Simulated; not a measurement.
# Stress against strain in SiO2

```
CELL_PARAMETERS angstrom
-2.37405 2.37405 3.74400
2.37405 -2.37405 3.74400
2.37405 2.37405 -3.74400
ATOMIC_POSITIONS crystal
Si 0.00000 0.00000 0.00000
Si 0.75000 0.25000 0.50000
O 0.99838 0.62500 0.87338
O 0.37500 0.24838 0.37338
O 0.75162 0.12500 0.12662
O 0.87500 0.00162 0.62662
```

Atoms are numbered in the order listed.

The cell is COD entry 9006285, as deposited and not checked against the literature; nothing was relaxed.

These are results of DFT, PBEsol, all-electron LAPW, scalar-relativistic, not measurements.

The runs use a Γ-centred 7×7×7 k mesh, Fermi–Dirac smearing of 0.03 eV, basis error target 1 meV/atom, no spin polarisation.

The strain is applied along the Cartesian axes of the cell as listed (the other components stay zero). Fractional coordinates are held (clamped ions).

σ is the change of stress from the unstrained cell, whose pressure is 1.01 GPa (positive in compression); in σ tension is positive, so slopes are stress–strain coefficients at that pressure.

Only quantities that a quadratic follows smoothly over the whole series are listed; rougher ones are left out.

```
    εzz  σzz (GPa)  σxx (GPa)
-0.0300      -6.65      -5.04
-0.0200      -4.40      -3.26
-0.0100      -2.18      -1.59
 0.0000       0.00       0.00
 0.0100       2.15       1.50
 0.0300       6.34       4.24
```

Fit the series and read off the stiffness at zero strain.

Least-squares fits y = p0 + p1 x + p2 x² to the rows give σzz (GPa): p1 = 217, p2 = -170; σxx (GPa): p1 = 155, p2 = -440. So C33 = 217 GPa and C13 = 155 GPa, for these axes.

One run, at εzz = 0.0200, is withheld. Predict its row.

The fits give 4.26, 2.92; the run gave 4.26, 2.91.

Time and hardware: 7 timed runs behind this (inputs of 6 atoms) took 57 s to 1.9 min of wall time each (median 77 s), on 2 threads of Intel Xeon Platinum 8375C (Ice Lake) or Intel Xeon Platinum 8488C (Sapphire Rapids). Launch command: `dft run input.yaml --threads 2 --pin off --max-ram 8192MiB --backend cpu --events-out ev --progress --plain --runs-dir out`. The hosts were shared with other jobs. The program was a development build.
